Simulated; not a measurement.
# Random displacements in Al2O3

All numbers below come from an electronic-structure code, DFT LDA, scalar-relativistic, plane waves, PAW. Cutoff 420 eV, Γ-centred 12×12×12 k-points, Gaussian smearing of 0.05 eV. No spin polarisation. Energies are free energies at this smearing, counted from the undisturbed cell; pressure is positive in compression.

The starting cell (relaxed at this level; this form isn't the usual structure):

```xyz
5
Lattice="1.4941 0.8626 5.7180 -1.4941 0.8626 5.7180 0.0000 -1.7252 5.7180" Properties=species:S:1:pos:R:3 pbc="T T T"
Al    0.0000    0.0000   13.8436
Al    0.0000    0.0000    5.2604
O     0.0000    0.0000   16.6712
O     0.0000    0.0000    7.1685
O     0.0000    0.0000    3.3204
```

The atoms are displaced (Å, in the unstrained cell):

```csv
atom,ux,uy,uz
Al1,-0.200,-0.246,-0.252
Al2,0.207,0.136,-0.242
O3,-0.042,-0.285,0.012
O4,0.057,0.181,0.168
O5,-0.023,0.214,0.313
```

Strain (Voigt, engineering shear): (0.0016, 0.0104, 0.0019, -0.0122, 0.0091, -0.0310).

Task: What are the energy change, the stress and the forces?

Result: ΔE = 2026.1 meV/atom; stress (xx, yy, zz, yz, xz, xy; compression positive) (108.50, 54.04, 100.94, 33.69, 28.76, 25.87) GPa; gap on the mesh 3.42 eV.
| atom | Fx (eV/Å) | Fy | Fz |
| --- | --- | --- | --- |
| Al1 | -2.72 | 13.49 | 8.87 |
| Al2 | -22.73 | -10.19 | 10.05 |
| O3 | 25.40 | 9.99 | 7.68 |
| O4 | 2.04 | -14.23 | -5.74 |
| O5 | -1.98 | 0.95 | -20.85 |

Cost: 1 run of about 0.76 core-minutes, on Oxide Virtual Turin-like Processor (Zen 5) (shared hosts).